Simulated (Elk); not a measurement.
# RbBr: functional and spin–orbit coupling in an all-electron code

```
CELL_PARAMETERS angstrom
0.00000 3.45595 3.45595
3.45595 0.00000 3.45595
3.45595 3.45595 0.00000
ATOMIC_POSITIONS crystal
Rb 0.00000 0.00000 0.00000
Br 0.50000 0.50000 0.50000
```

Atom numbers follow the list: Rb1, Br2.

The cell is the one relaxed in the Materials Project (mp-22867), not relaxed further here; entries there can be hypothetical.

Method: DFT, PBE, all-electron APW+lo, Dirac cores, scalar-relativistic bands in Elk 11.2.3 with local patches.

Numerical set-up: a Γ-centred 7×7×7 k mesh, Fermi–Dirac smearing of 0.0136 eV, R·Kmax = 8 on the mean sphere radius, lmax = 10, no spin polarisation; local orbitals for empty d or f shells were added to the species files; no run of a second program bears this one out, and levels, gaps and moments can depend on Elk's basis and start.

Sphere radii are held at Rb 2.60, Br 2.40 bohr in all runs.

```
                      run  gap on the k mesh (eV)  sphere charge Rb1 (e)  sphere charge Br2 (e)
               base (PBE)                       ?                 35.399                 33.529
   spin-orbit coupling on                    4.16                 35.399                 33.529
TB-mBJ exchange potential                       ?                 35.481                      ?
```

Q: What belongs in the row "TB-mBJ exchange potential", column "sphere charge Br2 (e)"?

A: 33.690.

Q: What belongs in the row "base (PBE)", column "gap on the k mesh (eV)"?

A: 4.32.

Q: Give the missing entry: row "TB-mBJ exchange potential", column "gap on the k mesh (eV)".

A: 6.79.

TB-mBJ is a potential without an energy functional, made for band gaps.

Timing: 3 timed runs behind this (inputs of 2 atoms) took 52 to 84 s of wall time each, on one thread of Arm Neoverse V2. Launch command: `OMP_NUM_THREADS=1 elk`. The hosts were shared with other jobs, which can slow a run.
